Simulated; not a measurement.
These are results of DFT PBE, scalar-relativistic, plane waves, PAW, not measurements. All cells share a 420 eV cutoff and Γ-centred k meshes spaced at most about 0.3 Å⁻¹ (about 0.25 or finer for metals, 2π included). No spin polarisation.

Each guess is relaxed in cell and atoms at zero pressure, on a coarse mesh first where it starts far from rest and then on a converged one. The steps can't lower the symmetry of the start, but it can rise. Energies are static (0 K, no zero-point motion).

Two unrelaxed guesses for Nb₃AlC₂:

Guess 1.

Space group I4/mmm (No. 139). a = 4.824 Å, b = 4.824 Å, c = 9.404 Å, α = 90.00°, β = 90.00°, γ = 90.00°
```tsv
atom	site	symmetry	x	y	z
Al	2a	4/mmm	0.0000	0.0000	0.0000
Nb	4d	-4m2	0.0000	0.5000	0.2500
Nb	2b	4/mmm	0.5000	0.5000	0.0000
C	4e	4mm	0.0000	0.0000	0.1716
```

Guess 2.

Space group P4mm (No. 99). a = 4.264 Å, b = 4.264 Å, c = 5.696 Å, α = 90.00°, β = 90.00°, γ = 90.00°
```
atom  site  symmetry       x       y       z
  Al    1b       4mm  0.5000  0.5000  0.6203
  Nb    1b       4mm  0.5000  0.5000  0.0732
  Nb    1a       4mm  0.0000  0.0000  0.1033
  Nb    1a       4mm  0.0000  0.0000  0.6451
   C    2c      2mm. 0.5000  0.0000  0.9701
```

Task: Where do they end, and which end is lower?

Result: Guess 1 ends lower, by 0.39 eV/atom. Guess 1: I4/mmm at 18.2 Å³/atom → I4/mmm at 14.6 Å³/atom; Guess 2: P4mm at 17.3 Å³/atom → P4mm at 14.9 Å³/atom. Counting C atoms around Al and Nb (those within 1.25 times the shortest such distance or 1.15 times the sum of covalent radii, 1.27 where that leaves under three; a plus sign parts nearer from farther groups; the shortest distance is added where it exceeds 1.18 times the sum of covalent radii; a slash parts the counts of unlike sites), the end of guess 1 has Nb 2/4, Al 2 from 2.8 Å and the end of guess 2 has Nb 4, Al 4+4 from 3.2 Å. End of guess 1. Conventional cell: a = 4.219 Å, c = 9.858 Å. Al is surrounded by 2 C at 2.77 Å, 4 Nb at 2.98 Å and 8 Nb at 3.24 Å; around Nb on a site of symmetry -4m2 lie 4 C at 2.13 Å, 4 Nb at 2.98 Å, 4 Al at 3.24 Å and 4 Nb at 3.24 Å; around C lie 5 Nb at 2.13–2.16 Å and 1 Al at 2.77 Å; 1 more site not described. End of guess 2. Conventional cell: a = 4.007 Å, c = 5.560 Å. Al has 2 Nb at 2.71–2.85 Å, 8 Nb at 3.14–3.21 Å and 4 C at 3.24 Å; Nb on its first site is surrounded by 4 C at 2.03 Å, 2 Al at 2.71–2.85 Å and 8 Nb at 3.13–3.14 Å; C has 2 Nb at 2.03 Å, 2 Nb at 2.26 Å, 2 Nb at 2.61 Å, 4 C at 2.83 Å and 2 Al at 3.24 Å; 2 more sites not described.

Ends held by symmetry can be saddle points. Neither end is the lowest form computed: that has the MAX phase (312) type, space group P6_3/mmc (No. 194), is reached from a Materials Project cell and lies 0.37 eV/atom below the better end. Some types were kept out of the candidates beforehand, so the set may lack a known form.
